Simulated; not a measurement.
## TiGa2O5, one structure, two calculations

Cell: a Materials Project structure (computed, not necessarily an observed phase), atoms as given.

Space group C2/c (No. 15); a = 10.0965, b = 5.0434, c = 7.0633 Å, β = 110.60°.

| site | Wyckoff | site symmetry | x | y | z |
| --- | --- | --- | --- | --- | --- |
| Ti | 4a | -1 | 0.0000 | 0.0000 | 0.5000 |
| Ga | 8f | 1 | 0.3638 | 0.9970 | 0.2743 |
| O7 | 8f | 1 | 0.4155 | 0.8341 | 0.0510 |
| O9 | 8f | 1 | 0.8151 | 0.1531 | 0.3501 |
| O14 | 4e | 2 | 0.5000 | 0.3035 | 0.2500 |

One atom of each set is listed; the run and its k-mesh use a cell of 16 atoms with edges of 5.64, 5.64, 7.06 Å.

First run. Computed with an electronic-structure code: DFT, PBE, plane waves and PAW, scalar-relativistic, 420 eV cutoff, Γ-centred 5×5×4 k-points, Fermi–Dirac smearing 0.02 eV.

```
site  V_zz (10²¹ V/m²)     η
  Ti              3.51  0.94
  Ga             -1.74  0.56
  O7              4.29  0.94
  O9             -6.78  0.89
 O14             -3.81  0.01
```

Second run. The same atoms and settings, except that the functional is r2SCAN and the cutoff is 500 eV.

(1) What does the second run give?

Results:

(1) 

```tsv
site	V_zz	η	change of V_zz
Ti	3.51	0.89	0.00
Ga	-1.79	0.49	-0.05
O7	-4.31	0.95	–
O9	-6.82	0.85	-0.04
O14	-3.76	0.02	+0.05
```

The largest change of V_zz along a kept axis is on O14, from -3.81 to -3.76. The whole tensor moves most on O7, by 0.28 along its most changed direction. In per cent, |V_zz| changes by 0 on Ti, +3 on Ga, -1 to +1 on O (all sites that start above 0.5, bar those whose gradient vanishes or changes sign or whose main axis turns by over 40°). On O7 the largest principal value lies along another axis in the second run, so the two V_zz can't be compared directly.

For the second run: At this cell the r2SCAN pressure is -8 GPa, so with r2SCAN the cell would shrink if it were relaxed. The entry's cell may itself be off.

Run times: of two timed runs behind this (inputs of 16 atoms), the shorter needed 50 s of wall time and the longer 2 min, on one thread of Arm Neoverse V1. Launch command: `dft run input.yaml --threads 1 --pin off --max-ram 2560MiB --backend cpu --events-out ev --progress --plain --runs-dir out`. The hosts were shared with other jobs. The program was a development build.
